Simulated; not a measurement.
## MgO: moving Mg off its site

MgO, Fm-3m, a = 4.254 Å. The program: PBE, PAW, 420 eV, Γ-centred 10×10×10 mesh on 2 atoms, Gaussian smearing 0.05 eV; no spin polarisation.

```
Mg O
1.0
     0.00000    2.12692    2.12692
     2.12692    0.00000    2.12692
     2.12692    2.12692    0.00000
Mg O
1 1
Direct
  0.00000 0.00000 0.00000
  0.50000 0.50000 0.50000
```

Atom 1 (Mg) moves by x along the unit vector (0.000, 1.000, 0.000), with its periodic images; all else is held. y is the free energy of the cell over the start, F the force along the path summed over the moved atoms. Symmetry makes y even in x.

```tsv
x (Å)	y (meV)	F (eV/Å)
-0.200	?	?
-0.100	24.5	0.51
0.000	0.0	0.00
0.025	1.5	-0.12
0.050	6.0	-0.24
0.075	13.6	-0.37
0.125	39.0	-0.66
0.150	57.6	-0.83
0.175	80.7	-1.02
```

Question: Fit y = c2 x² + c4 x⁴ to the energies of the other rows, give the force constant, and predict energy and force of the missing row.

Answer: Least squares on the rows shown. y = 2358 x² + 9033 x⁴. The force constant is 2 c2 = 4.72 eV/Å² (for all images moving together, not for a lone atom). With two atoms in a cubic cell this is the optical mode at Γ without the LO field: ω = 521.5 √(2 c2/μ) = 365 cm⁻¹ for μ = 9.65 u. The force −dy/dx at the missing row is 1.23 eV/Å (computed 1.24). At x = -0.200 the fit asked for gives 108.8 meV. The run gave 108.9 meV, so the fit is 0.1 meV too low, a small miss on the scale of the series.

Cost: 9 runs of about 0.53 core-minutes in all, on Arm Neoverse N1 (shared hosts).